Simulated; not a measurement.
# How much do the gradients of Y2WO6 depend on the method?

Cell: a computed structure from the Materials Project (it need not be an observed phase).

```cif
data_Y2WO6
_symmetry_space_group_name_H-M 'P2/c'
_symmetry_Int_Tables_number 13
_cell_length_a 7.6311
_cell_length_b 5.3452
_cell_length_c 11.3706
_cell_angle_alpha 90.000
_cell_angle_beta 104.505
_cell_angle_gamma 90.000
loop_
_atom_site_label
_atom_site_type_symbol
_atom_site_symmetry_multiplicity
_atom_site_Wyckoff_symbol
_atom_site_fract_x
_atom_site_fract_y
_atom_site_fract_z
Y1 Y 4 g 0.2033 0.1867 0.5779
Y2 Y 2 e 0.0000 0.2611 0.2500
Y4 Y 2 f 0.5000 0.3175 0.2500
W W 4 g 0.2780 0.7459 0.3863
O13 O 4 g 0.6341 0.8464 0.9521
O14 O 4 g 0.1501 0.4743 0.4299
O16 O 4 g 0.7109 0.0154 0.2283
O19 O 4 g 0.5096 0.6426 0.3870
O23 O 4 g 0.7867 0.4614 0.7717
O24 O 4 g 0.0627 0.0403 0.8963
```

One atom of each set is listed.

First run. Method: Kohn–Sham DFT, PBE, plane waves and PAW, scalar-relativistic, 420 eV cutoff, Γ-centred 3×4×2 k-points, Fermi–Dirac smearing 0.02 eV.

```
site  V_zz (10²¹ V/m²)     η
  Y1              3.17  0.89
  Y2              6.46  0.67
  Y4             -3.61  0.73
   W             -26.1  0.33
 O13             -3.00  0.31
 O14              3.47  0.86
 O16              3.79  0.76
 O19             -2.48  0.54
 O23             -3.55  0.62
 O24             -3.66  0.71
```

Second run. The same atoms and settings, except that the functional is r2SCAN and the cutoff is 500 eV.

(1) Given the first result, estimate the second.

Answers

(1) 

| site | V_zz | η | change of V_zz |
| --- | --- | --- | --- |
| Y1 | 3.32 | 0.87 | +0.15 |
| Y2 | 6.63 | 0.67 | +0.17 |
| Y4 | -3.76 | 0.66 | -0.15 |
| W | -26.3 | 0.34 | -0.25 |
| O13 | -3.22 | 0.38 | -0.22 |
| O14 | 3.71 | 0.90 | +0.24 |
| O16 | 4.05 | 0.74 | +0.26 |
| O19 | -2.71 | 0.56 | -0.23 |
| O23 | -3.87 | 0.67 | -0.32 |
| O24 | -3.87 | 0.74 | -0.21 |

The largest change of V_zz is on O23, from -3.55 to -3.87. In per cent, |V_zz| changes by +3 to +5 on Y, +1 on W, +6 to +9 on O (all sites that start above 0.5).

Without spin–orbit coupling the gradients at and beside W can be off by some per cent, at some sites by more.
For the second run: The largest force is 0.3 eV/Å, so the atoms aren't at the calculated equilibrium and relaxing them would move these values.

Cost: of two timed runs behind this (inputs of 36 atoms), the shorter took 2.1 min of wall time and the longer 4 min, on one thread of Arm Neoverse V2. Launch command: `dft run input.yaml --threads 1 --pin off --max-ram 3072MiB --backend cpu --events-out ev --progress --plain --runs-dir out`. The hosts were shared with other jobs. The program was a development build.
